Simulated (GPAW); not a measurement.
# Mg2Ge (Fm-3m) in GPAW: notebook, part 3 of 3

GPAW 26.7.0. Earlier steps stand in the parts before.

## 5. Optical spectrum, PBEsol

run.py reads:

```python
from ase.dft.bandgap import bandgap
from ase.io import read, write
from gpaw import GPAW, PW, setup_paths
from gpaw.response.df import DielectricFunction

setup_paths.insert(0, '.')

atoms = read('Mg2Ge.xyz')

calc = GPAW(mode=PW(650),
            xc='PBEsol',
            kpts={'size': (6, 6, 6), 'gamma': True},
            occupations={'name': 'fermi-dirac', 'width': 0.001},
            nbands=22,
            convergence={'density': 1e-06},
            maxiter=150,
            txt='gpaw.txt')
atoms.calc = calc
energy = atoms.get_potential_energy()
calc.write('gs.gpw')
write('result.traj', atoms)
print(f'Energy: {energy:.6f} eV')
print('Fermi level:', round(calc.get_fermi_level(), 4), 'eV')
print(f'Gap: {bandgap(calc)[0]:.4f} eV, direct: {bandgap(calc, direct=True)[0]:.4f} eV')

dense = calc.fixed_density(kpts={'size': (11, 11, 11), 'gamma': True},
                           nbands=48, convergence={'bands': 42, 'eigenstates': 1e-7},
                           update_fermi_level=True, txt='dense.txt')
dense.write('dense.gpw', mode='all')

df = DielectricFunction('dense.gpw', frequencies={'type': 'nonlinear', 'domega0': 0.05, 'omega2': 10},
                        eta=0.1, ecut=50, nbands=42, intraband=False, txt='df.txt')
for direction in ['x']:
    df.get_dielectric_function(xc='RPA', direction=direction, filename=f'df_{direction}.csv')
    e0, e = df.get_macroscopic_dielectric_constant(xc='RPA', direction=direction)
    print(f'{direction}: static eps {e0:.4f} without, {e:.4f} with local fields')
```

Mg2Ge.xyz reads:

```xyz
3
Lattice="0.0000000000 3.1890000000 3.1890000000 3.1890000000 0.0000000000 3.1890000000 3.1890000000 3.1890000000 0.0000000000" Properties=species:S:1:pos:R:3 pbc="T T T"
Ge     0.0000000000      0.0000000000      0.0000000000
Mg     4.7835000000      4.7835000000      4.7835000000
Mg     1.5945000000      1.5945000000      1.5945000000
```

Potentials or basis: PAW data sets generated in the run's folder for this functional, pw.

Command:

```console
> gpaw-setup -f PBEsol Ge Mg
> OMP_NUM_THREADS=1 python run.py
```

gpaw.txt:

```text
__  _  _
 | _ |_)|_||  |
 |__||  | ||/\| - 26.7.0

Input parameters:
  mode=PW(ecut=650.0),
  convergence={'density': 1e-06},
  kpts=MonkhorstPack(size=(6, 6, 6), gamma=True),
  maxiter=150,
  nbands=22,
  occupations=Occupations(name='fermi-dirac', width=0.001),
  xc=XC(name='PBEsol')

Diagonalizing LCAO Hamiltonian
Converting LCAO to pw mode

                      Mg

            Mg

       Ge

Atoms  # Å, Bohr magnetons
|   | symbol |        x |        y |        z |    initial magnetic moments |
|---|--------|----------|----------|----------|-----------------------------|
| 0 |     Ge | 0.000000 | 0.000000 | 0.000000 | ( 0.0000,  0.0000,  0.0000) |
| 1 |     Mg | 4.783500 | 4.783500 | 4.783500 | ( 0.0000,  0.0000,  0.0000) |
| 2 |     Mg | 1.594500 | 1.594500 | 1.594500 | ( 0.0000,  0.0000,  0.0000) |

Unit cell  # Å
| periodic |        x |        y |        z |  lengths |    angles |
|----------|----------|----------|----------|----------|-----------|
|      yes | 0.000000 | 3.189000 | 3.189000 | 4.509927 | 60.000000 |
|      yes | 3.189000 | 0.000000 | 3.189000 | 4.509927 | 60.000000 |
|      yes | 3.189000 | 3.189000 | 0.000000 | 4.509927 | 60.000000 |

Number of symmetries: 48
Symmetry operations  # r_c * U_cc + t_c -> r_c
|    | kind |            matrix            |
|----|------|------------------------------|
|  0 |  σ   |  1, 0, 0,  1, 0,-1,  1,-1, 0 |
|  1 |  C2  |  1, 0, 0,  1,-1, 0,  1, 0,-1 |
|  2 |  E   |  1, 0, 0,  0, 1, 0,  0, 0, 1 |
|  3 |  σ   |  1, 0, 0,  0, 0, 1,  0, 1, 0 |
|  4 |  C4  |  1, 0,-1,  1, 0, 0,  1,-1, 0 |
|  5 |  S6  |  1, 0,-1,  1,-1, 0,  1, 0, 0 |
|  6 |  σ   |  1, 0,-1,  0, 1,-1,  0, 0,-1 |
|  7 |  C3  |  1, 0,-1,  0, 0,-1,  0, 1,-1 |
|  8 |  S6  |  1,-1, 0,  1, 0, 0,  1, 0,-1 |
|  9 |  C4  |  1,-1, 0,  1, 0,-1,  1, 0, 0 |
| 10 |  C3  |  1,-1, 0,  0,-1, 1,  0,-1, 0 |
| 11 |  σ   |  1,-1, 0,  0,-1, 0,  0,-1, 1 |
| 12 |  σ   |  0, 1, 0,  1, 0, 0,  0, 0, 1 |
| 13 |  C4  |  0, 1, 0,  0, 1,-1, -1, 1, 0 |
| 14 |  C3  |  0, 1, 0,  0, 0, 1,  1, 0, 0 |
| 15 |  S6  |  0, 1, 0, -1, 1, 0,  0, 1,-1 |
| 16 |  C2  |  0, 1,-1,  1, 0,-1,  0, 0,-1 |
| 17 |  σ   |  0, 1,-1,  0, 1, 0, -1, 1, 0 |
| 18 |  S4  |  0, 1,-1,  0, 0,-1,  1, 0,-1 |
| 19 |  C4  |  0, 1,-1, -1, 1, 0,  0, 1, 0 |
| 20 |  C3  |  0, 0, 1,  1, 0, 0,  0, 1, 0 |
| 21 |  σ   |  0, 0, 1,  0, 1, 0,  1, 0, 0 |
| 22 |  S6  |  0, 0, 1,  0,-1, 1, -1, 0, 1 |
| 23 |  C4  |  0, 0, 1, -1, 0, 1,  0,-1, 1 |
| 24 |  S4  |  0, 0,-1,  1, 0,-1,  0, 1,-1 |
| 25 |  C3  |  0, 0,-1,  0, 1,-1,  1, 0,-1 |
| 26 |  C2  |  0, 0,-1,  0,-1, 0, -1, 0, 0 |
| 27 |  S6  |  0, 0,-1, -1, 0, 0,  0,-1, 0 |
| 28 |  S4  |  0,-1, 1,  1,-1, 0,  0,-1, 0 |
| 29 |  C4  |  0,-1, 1,  0, 0, 1, -1, 0, 1 |
| 30 |  C2  |  0,-1, 1,  0,-1, 0,  1,-1, 0 |
| 31 |  σ   |  0,-1, 1, -1, 0, 1,  0, 0, 1 |
| 32 |  C3  |  0,-1, 0,  1,-1, 0,  0,-1, 1 |
| 33 |  S6  |  0,-1, 0,  0, 0,-1, -1, 0, 0 |
| 34 |  S4  |  0,-1, 0,  0,-1, 1,  1,-1, 0 |
| 35 |  C2  |  0,-1, 0, -1, 0, 0,  0, 0,-1 |
| 36 |  C2  | -1, 1, 0,  0, 1, 0,  0, 1,-1 |
| 37 |  S6  | -1, 1, 0,  0, 1,-1,  0, 1, 0 |
| 38 |  S4  | -1, 1, 0, -1, 0, 1, -1, 0, 0 |
| 39 |  C3  | -1, 1, 0, -1, 0, 0, -1, 0, 1 |
| 40 |  S6  | -1, 0, 1,  0, 0, 1,  0,-1, 1 |
| 41 |  C2  | -1, 0, 1,  0,-1, 1,  0, 0, 1 |
| 42 |  C3  | -1, 0, 1, -1, 1, 0, -1, 0, 0 |
| 43 |  S4  | -1, 0, 1, -1, 0, 0, -1, 1, 0 |
| 44 |  C2  | -1, 0, 0,  0, 0,-1,  0,-1, 0 |
| 45 |  i   | -1, 0, 0,  0,-1, 0,  0, 0,-1 |
| 46 |  σ   | -1, 0, 0, -1, 1, 0, -1, 0, 1 |
| 47 |  C2  | -1, 0, 0, -1, 0, 1, -1, 1, 0 |

BZ-sampling:
  Number of BZ points: 216
  Number of IBZ points: 16

  Monkhorst-Pack size: [6, 6, 6]
  Monkhorst-Pack shift: [0.08333333333333333, 0.08333333333333333, 0.08333333333333333]

K-points  # in reciprocal-cell coordinates
|     |                                coordinates |     weight |
|-----|--------------------------------------------|------------|
|   0 | (  0.00000000,   0.00000000,   0.00000000) | 0.00462963 |
|   1 | (  0.16666667,   0.16666667,   0.00000000) | 0.02777778 |
|   2 | (  0.16666667,   0.16666667,   0.16666667) | 0.03703704 |
|   3 | (  0.33333333,   0.16666667,   0.16666667) | 0.05555556 |
|   4 | (  0.33333333,   0.33333333,  -0.33333333) | 0.05555556 |
|   5 | (  0.33333333,   0.33333333,   0.00000000) | 0.02777778 |
|   6 | (  0.33333333,   0.33333333,   0.16666667) | 0.11111111 |
|   7 | (  0.33333333,   0.33333333,   0.33333333) | 0.03703704 |
|   8 | (  0.50000000,   0.33333333,  -0.33333333) | 0.11111111 |
|   9 | (  0.50000000,   0.33333333,  -0.16666667) | 0.05555556 |
| ... |                                            |            |
|  15 | (  0.50000000,   0.50000000,   0.50000000) | 0.01851852 |

Plane wave coefficients: 2457
Cutoff: 650.0 eV

Spin-components: 1 (collinear spins)
Bands:           22
Projectors:      15
Spin-degeneracy: 2
Datatype:        complex128

Parallelization:
  kpt:    1
  domain: 1
  band:   1

Density:
  Valence electrons: 24.0
  Components: 1
  Grid points: [27 27 27]
  Charge: 0.0  # |e|

Potential:
  Grid points: [27 27 27]

species:
  Ge:
    name:    Germanium
    Z:       32.0
    valence: 4
    core:    28
    charge:  0.0  # [|e|]
    compensation charges:
      type: gauss
      rc: 0.32  # [Å]
      lmax: 2
    cutoffs:
      filter: 1.77  # [Å]
      core: 3.42  # [Å]
    projectors
    | kind |    occ | energy [eV] | rcut [Å] |
    |------|--------|-------------|----------|
    |   4s |  2.000 |     -11.738 |    1.005 |
    |   4p |  2.000 |      -3.898 |    1.005 |
    |    s |        |      15.473 |    1.005 |
    |    p |        |      23.314 |    1.005 |
    |    d |        |       0.000 |    1.005 |

    Using partial waves for Ge as LCAO basis

  Mg:
    name:    Magnesium
    Z:       12.0
    valence: 10
    core:    2
    charge:  0.0  # [|e|]
    compensation charges:
      type: gauss
      rc: 0.33  # [Å]
      lmax: 2
    cutoffs:
      filter: 1.86  # [Å]
      core: 0.54  # [Å]
    projectors
    | kind |    occ | energy [eV] | rcut [Å] |
    |------|--------|-------------|----------|
    |   2s |  2.000 |     -79.588 |    1.090 |
    |   3s |  2.000 |      -4.679 |    1.090 |
    |   2p |  6.000 |     -46.550 |    1.085 |
    |   3p |  0.000 |      -1.306 |    1.085 |
    |    d |        |       0.000 |    1.037 |

    Using partial waves for Mg as LCAO basis

Reference energy: -67931.130601  # eV

eigensolver:
  PPCG
  Converge bands: occupied
  niter=2

density mixing:
  MSR1-Mixer
  Pratt-step length: 0.05
  Maximum mixing coefficient: 0.75
  Old densities: 10
  SVD Regularization: 0.005
  Good broyden scale: 1.0
  Trust region scale: 1.0
  Backstep threshold: 4.0
  History deletion threshold: 6.0
  Fourier metric: weight=20.0, sigma=0.015

occupation numbers:
  Fermi-Dirac:
    width: 0.0010  # eV

poisson solver:
  ecut: 5200.0  # eV

xc functional:
  name: PBEsol with 2 nearest neighbor stencil

convergence criteria:
- Maximum integral of absolute [dens]ity change: 1e-06 electrons / valence electron
- Maximum [total energy] change in last 3 cyles: 0.0005 eV / valence electron
- Maximum integral of absolute [eigenst]ate change: 4e-08 eV^2 / valence electron
maximum number of iterations: 150

SCF iterations
|iter     | |      energy | eigst |  dens |
|---------|-|-------------|-------|-------|
|iter:   1| |   -9.760936 | +0.13 |       |
|iter:   2| |   -9.695180 | -2.32 | -1.17 |
|iter:   3| |   -9.411791 | -1.89 | -1.20 |
|iter:   4| |   -9.411681 | -3.38 | -1.86 |
|iter:   5| |   -9.411804c| -4.14 | -2.33 |
|iter:   6| |   -9.411810c| -6.01 | -3.59 |
|iter:   7| |   -9.411811c| -7.10 | -4.02 |
|iter:   8| |   -9.411811c| -7.41c| -4.87 |
|iter:   9| |   -9.411811c| -8.16c| -5.87 |
|iter:  10| |   -9.411811c| -8.49c| -6.33c|

Converged in 10 steps
Energy contributions relative to reference atoms: (reference = -67931.130601)

Energy contributions:
  Kinetic:          10.132075
  Coulomb:          -5.953649
  Zero:             -0.090390
  External:          0.000000
  Xc:              -13.499847
  Entropy:          -0.000000
  Spinorbit:         0.000000
  ----------------------------
  Free energy:      -9.411811
  Extrapolated:     -9.411811

dipole moment: (-20.826185, -20.826185, -20.826185)  # |e|*Ang

Fermi level: 4.493
Eigenvalues  # (at kpt = [0.000, 0.000, 0.000])
| band index |      eig [eV] | occ [0-2] |
|------------|---------------|-----------|
|          0 |       -71.422 |     2.000 |
|        ... |               |           |
|          4 |       -38.399 |     2.000 |
|          5 |       -38.386 |     2.000 |
|          6 |       -38.386 |     2.000 |
|          7 |       -38.386 |     2.000 |
|          8 |        -5.284 |     2.000 |
|          9 |         4.473 |     2.000 |
[... 8 lines left out ...]
|         18 |        10.682 |     0.000 |
|         19 |        11.507 |     0.000 |
|        ... |               |           |
|         21 |        11.507 |     0.000 |

Gap: 0.061 eV
Transition (v -> c):
  (s=0, k=0, n=11, [0.00, 0.00, 0.00]) -> (s=0, k=12, n=12, [0.50, 0.50, 0.00])
Direct/indirect transitions are different
Direct gap: 1.015 eV
Transition at: (s=0, k=0, n=11, [0.00, 0.00, 0.00])
# Writing to gs.gpw (mode='')
```

It took 3.4 min on 1 thread of Arm Neoverse V1, shared host; peak memory 0.49 GiB.

What came out:

```yaml
Free_energy: -9.4118 eV
Band_gap_on_the_k_mesh: 0.06 eV, indirect (least direct gap 1.02 eV)
```

Dielectric function (mean over the directions given):
```tsv
energy (eV)	real part	imaginary part
0.25	16.34	0.14
0.67	17.52	0.51
1.15	19.03	1.80
1.66	27.28	10.56
2.18	27.68	20.38
2.66	2.19	35.70
3.17	-0.12	22.15
3.56	-6.91	21.44
4.03	-9.73	8.87
4.51	-6.84	7.24
5.01	-4.35	4.69
5.53	-4.79	3.95
6.07	-3.95	3.16
6.55	-3.46	2.18
6.87	-2.97	1.56
7.38	-2.29	1.07
7.90	-2.03	1.31
8.43	-1.63	0.81
8.89	-1.46	0.49
9.47	-1.01	0.44
9.76	-0.82	0.33
10.26	-0.63	0.29
10.78	-0.49	0.30
11.31	-0.34	0.24
11.85	-0.16	0.21
12.30	-0.07	0.15
12.77	0.02	0.17
13.24	0.10	0.13
13.72	0.20	0.14
14.22	0.27	0.18
14.73	0.28	0.16
15.26	0.36	0.18
15.80	0.37	0.15
16.21	0.40	0.13
16.78	0.46	0.12
17.36	0.49	0.13
17.96	0.53	0.10
18.58	0.57	0.12
19.22	0.60	0.12
19.87	0.62	0.16
```

Caveat: with so narrow a direct gap the onset needs a denser k mesh; the long-wavelength limit can be off by a per cent or two; independent-particle spectra lack excitons; an odd mesh through Γ misses points on the zone boundary, where band edges often lie. PBEsol gaps usually lie below the measured ones, often by a third to a half.

## 6. Optical spectrum, PBE

Changes to run.py since step 5:

```diff
@@ -2,6 +2,4 @@
 from ase.io import read, write
-from gpaw import GPAW, PW, setup_paths
+from gpaw import GPAW, PW
 from gpaw.response.df import DielectricFunction
-
-setup_paths.insert(0, '.')
 
@@ -10,3 +8,3 @@
 calc = GPAW(mode=PW(650),
-            xc='PBEsol',
+            xc='PBE',
             kpts={'size': (6, 6, 6), 'gamma': True},
```

Mg2Ge.xyz is that of step 5.

Potentials or basis: GPAW PAW data sets (gpaw-data 1.2.1), pw.

Command:

```console
> OMP_NUM_THREADS=1 python run.py
```

gpaw.txt:

```text
__  _  _
 | _ |_)|_||  |
 |__||  | ||/\| - 26.7.0

Input parameters:
  mode=PW(ecut=650.0),
  convergence={'density': 1e-06},
  kpts=MonkhorstPack(size=(6, 6, 6), gamma=True),
  maxiter=150,
  nbands=22,
  occupations=Occupations(name='fermi-dirac', width=0.001),
  xc=XC(name='PBE')

Diagonalizing LCAO Hamiltonian
Converting LCAO to pw mode

                      Mg

            Mg

       Ge

Atoms  # Å, Bohr magnetons
|   | symbol |        x |        y |        z |    initial magnetic moments |
|---|--------|----------|----------|----------|-----------------------------|
| 0 |     Ge | 0.000000 | 0.000000 | 0.000000 | ( 0.0000,  0.0000,  0.0000) |
| 1 |     Mg | 4.783500 | 4.783500 | 4.783500 | ( 0.0000,  0.0000,  0.0000) |
| 2 |     Mg | 1.594500 | 1.594500 | 1.594500 | ( 0.0000,  0.0000,  0.0000) |
[... 194 lines left out ...]
|iter:   1| |   -8.850003 | +0.21 |       |
|iter:   2| |   -8.787868 | -2.02 | -1.17 |
|iter:   3| |   -8.533629 | -1.71 | -1.20 |
|iter:   4| |   -8.537105 | -3.32 | -1.84 |
|iter:   5| |   -8.537810c| -3.94 | -2.30 |
|iter:   6| |   -8.537821c| -5.57 | -3.52 |
|iter:   7| |   -8.537823c| -6.66 | -3.93 |
|iter:   8| |   -8.537823c| -7.93c| -4.81 |
|iter:   9| |   -8.537823c| -8.98c| -5.75 |
|iter:  10| |   -8.537823c| -9.62c| -6.39c|

Converged in 10 steps
Energy contributions relative to reference atoms: (reference = -67996.927630)

Energy contributions:
  Kinetic:          10.465918
  Coulomb:          -6.211455
  Zero:             -0.049897
  External:          0.000000
  Xc:              -12.742388
  Entropy:          -0.000000
  Spinorbit:         0.000000
  ----------------------------
  Free energy:      -8.537823
  Extrapolated:     -8.537823

dipole moment: (-20.793947, -20.793947, -20.793947)  # |e|*Ang

Fermi level: 4.579
Eigenvalues  # (at kpt = [0.000, 0.000, 0.000])
| band index |      eig [eV] | occ [0-2] |
|------------|---------------|-----------|
|          0 |       -71.669 |     2.000 |
|        ... |               |           |
|          4 |       -38.452 |     2.000 |
|          5 |       -38.439 |     2.000 |
|          6 |       -38.439 |     2.000 |
|          7 |       -38.439 |     2.000 |
|          8 |        -5.189 |     2.000 |
|          9 |         4.559 |     2.000 |
[... 8 lines left out ...]
|         18 |        10.753 |     0.000 |
|         19 |        11.637 |     0.000 |
|        ... |               |           |
|         21 |        11.637 |     0.000 |

Gap: 0.123 eV
Transition (v -> c):
  (s=0, k=0, n=11, [0.00, 0.00, 0.00]) -> (s=0, k=12, n=12, [0.50, 0.50, 0.00])
Direct/indirect transitions are different
Direct gap: 1.079 eV
Transition at: (s=0, k=0, n=11, [0.00, 0.00, 0.00])
# Writing to gs.gpw (mode='')
```

stdout:

```text
Energy: -8.537823 eV
Fermi level: 4.5786 eV
Gap: 0.1230 eV, direct: 1.0793 eV
x: static eps 18.2245 without, 15.7708 with local fields
```

Wall time 3.6 min (1 thread of Arm Neoverse V1, shared host); peak memory 0.49 GiB.

What came out:

```yaml
Free_energy: -8.5378 eV
Band_gap_on_the_k_mesh: 0.12 eV, indirect (least direct gap 1.08 eV)
```

Dielectric function (mean over the directions given):
```csv
energy (eV),real part,imaginary part
0.25,15.93,0.13
0.67,16.98,0.44
1.15,18.59,2.15
1.66,27.42,9.28
2.18,27.69,17.90
2.66,5.04,36.32
3.17,0.49,21.67
3.56,-6.43,21.99
4.03,-9.75,9.24
4.51,-6.74,7.31
5.01,-4.30,4.64
5.53,-4.75,4.02
6.07,-3.90,3.16
6.55,-3.42,2.22
6.87,-2.97,1.58
7.38,-2.32,1.07
7.90,-2.00,1.36
8.43,-1.63,0.83
8.89,-1.47,0.51
9.47,-1.01,0.45
9.76,-0.83,0.33
10.26,-0.64,0.30
10.78,-0.49,0.31
11.31,-0.34,0.24
11.85,-0.16,0.21
12.30,-0.08,0.15
12.77,0.02,0.17
13.24,0.10,0.14
13.72,0.20,0.14
14.22,0.27,0.19
14.73,0.28,0.16
15.26,0.36,0.18
15.80,0.37,0.15
16.21,0.40,0.13
16.78,0.46,0.13
17.36,0.49,0.13
17.96,0.53,0.11
18.58,0.57,0.12
19.22,0.60,0.12
19.87,0.62,0.16
```

Caveat: with so narrow a direct gap the onset needs a denser k mesh; the long-wavelength limit can be off by a per cent or two; independent-particle spectra lack excitons; an odd mesh through Γ misses points on the zone boundary, where band edges often lie.

## 7. Overview

| level | potentials or basis | gap on the mesh (eV) |
| --- | --- | --- |
| RPBE | the program's PAW data sets (release 1.2.1) made for this functional, pw | 0.15 |
| LDA | the program's PAW data sets (release 1.2.1) made for this functional, pw | 0.11 |
| AM05 | PAW data sets generated in the run's folder for this functional, pw | 0.06 |
| PBEsol | PAW data sets generated in the run's folder for this functional, pw | 0.06 |
| PBE | GPAW PAW data sets (gpaw-data 1.2.1), pw | 0.12 |

Alike in all rows: task optical spectrum; no spin polarisation; cell as given; k mesh 6 × 6 × 6; cutoff (eV) 650; smearing fermi-dirac 0.001 eV.

Caveats: with so narrow a direct gap the onset needs a denser k mesh; the long-wavelength limit can be off by a per cent or two; independent-particle spectra lack excitons; an odd mesh through Γ misses points on the zone boundary, where band edges often lie.

Absolute energies hang on the potentials; compare differences alone.
